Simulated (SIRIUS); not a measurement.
Ga2O3: single point with PBE

Crystal: Ga2O3.

```
Ga O
1.0
     2.31792    1.25813    4.47427
    -2.55099    1.42870    4.54915
     0.03118   -3.00436    4.61371
Ga O
4 6
Direct
  0.35532 0.35765 0.35486
  0.14258 0.14427 0.14809
  0.64685 0.64193 0.64522
  0.85929 0.85231 0.85450
  0.55159 0.94818 0.25058
  0.24989 0.55250 0.94857
  0.94469 0.25449 0.54970
  0.44761 0.05485 0.74695
  0.74922 0.44350 0.05594
  0.05295 0.75033 0.44558
```

```yaml
Program: SIRIUS 7.12.0
Task: single point
Functional: PBE
Potentials_or_basis: SPMS 1.0 PBE (norm-conserving)
Cutoff: 1152 eV
Density_cutoff: 4606 eV
k_mesh: 3 × 3 × 3
Occupations: fermi-dirac, width 0.05 eV
Spin: no spin polarisation
```

```
Pressure               : 12.1 GPa
Largest force          : 0.981 eV/Å
Band gap on the k mesh : 2.79 eV
```

Forces in eV/Å, atoms in the order of the input:
```
Ga   0.532 -0.767 -0.302
Ga   0.221  0.033  0.052
Ga  -0.785  0.534  0.138
Ga  -0.418  0.179 -0.073
O    0.338  0.141 -0.006
O   -0.082 -0.177 -0.158
O    0.164 -0.271 -0.184
O   -0.166 -0.337  0.012
O    0.068  0.716  0.288
O    0.127 -0.051  0.232
```

Stress tensor (GPa, compression positive):
```
19.53  9.88  3.84
 9.88 10.28  5.82
 3.84  5.82  6.57
```

Wall time 78 s on 4 threads of AMD EPYC 9R14 (Zen 4), with other jobs on the host, peak memory 0.85 GiB.

Caveat: the k mesh is coarse (spacing up to 0.54 Å⁻¹), so the values aren't converged; an odd mesh through Γ misses points on the zone boundary, where band edges often lie.
